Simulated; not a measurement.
**What moves the field gradients of In2Si2O7?**

Cell of run 1: a COD entry, taken as it stands.

Space group C2/m (No. 12); a = 6.6260, b = 8.6040, c = 4.7070 Å, β = 102.94°.

| site | Wyckoff | site symmetry | x | y | z |
| --- | --- | --- | --- | --- | --- |
| In | 4g | 2 | 0.5000 | 0.8077 | 0.0000 |
| Si | 4i | m | 0.2203 | 0.0000 | 0.4101 |
| O5 | 2c | 2/m | 0.0000 | 0.0000 | 0.5000 |
| O6 | 4i | m | 0.3902 | 0.0000 | 0.7177 |
| O8 | 8j | 1 | 0.2348 | 0.1564 | 0.2183 |

One atom of each set is listed; the run and its k-mesh use a cell of 11 atoms with edges of 5.43, 5.43, 4.71 Å.

Relaxed positions (PBE, cell held):

In (0.5000, 0.8063, 0.0000)
Si (0.2218, 0.0000, 0.4110)
O5 (0.0000, 0.0000, 0.5000)
O6 (0.3921, 0.0000, 0.7190)
O8 (0.2370, 0.1575, 0.2214)

All runs are DFT with the program (plane waves and PAW, scalar-relativistic unless spin–orbit coupling is named, Γ-centred meshes, Fermi–Dirac smearing where given) in this cell.

Run 1: PBE, atoms as given; 420 eV, 5×5×5 k-points, smearing 0.02 eV.
Run 2: PBE, atoms relaxed; 420 eV, 5×5×5 k-points, smearing 0.02 eV.
Run 3: r2SCAN, at the relaxed atoms; 500 eV, 5×5×5 k-points, smearing 0.02 eV.

```json
{"run": "1", "In V_zz (η)": "9.18 (0.26)", "Si V_zz (η)": "1.87 (0.54)", "O5 V_zz (η)": "9.39 (0.14)", "O6 V_zz (η)": "-7.88 (0.46)", "O8 V_zz (η)": "-7.42 (0.57)"}
{"run": "2", "In V_zz (η)": "8.91 (0.31)", "Si V_zz (η)": "1.97 (0.44)", "O5 V_zz (η)": "9.56 (0.12)", "O6 V_zz (η)": "-7.76 (0.45)", "O8 V_zz (η)": "-7.40 (0.58)"}
{"run": "3", "In V_zz (η)": "?", "Si V_zz (η)": "?", "O5 V_zz (η)": "?", "O6 V_zz (η)": "?", "O8 V_zz (η)": "?"}
```

V_zz in 10²¹ V/m².

Task: Estimate the row of run 3.

Result: In: 8.95 (0.31); Si: 1.94 (0.42); O5: 9.37 (0.12); O6: -7.65 (0.46); O8: -7.08 (0.59). It lies nearest to run 2, from whose tensors on these sites it differs by 0.39 at most (largest principal value of the difference, on O8). Taken one at a time, the functional (r2SCAN with its higher cutoff) moves the tensors on these sites by up to 0.39 (largest principal value of the change, on O8), the positions of the atoms (as given or relaxed) by 0.31 (In).

Without spin–orbit coupling (the program notes it for In) the gradients can shift by some per cent, and by up to a factor of two, as the program warns. In run 3 the atoms aren't at the calculated equilibrium (largest force 0.25 eV/Å). The cell isn't the equilibrium one in runs 1, 2 (calculated pressure 8, 7 GPa), and the entry's cell may itself be off.

Timing: 3 timed runs behind this (inputs of 11 atoms) took 24 to 65 s of wall time each, on one thread of Arm Neoverse V1. Launch command: `dft run input.yaml --threads 1 --pin off --max-ram 2560MiB --backend cpu --events-out ev --progress --plain --runs-dir out`. The hosts were shared, and the program was a development build.
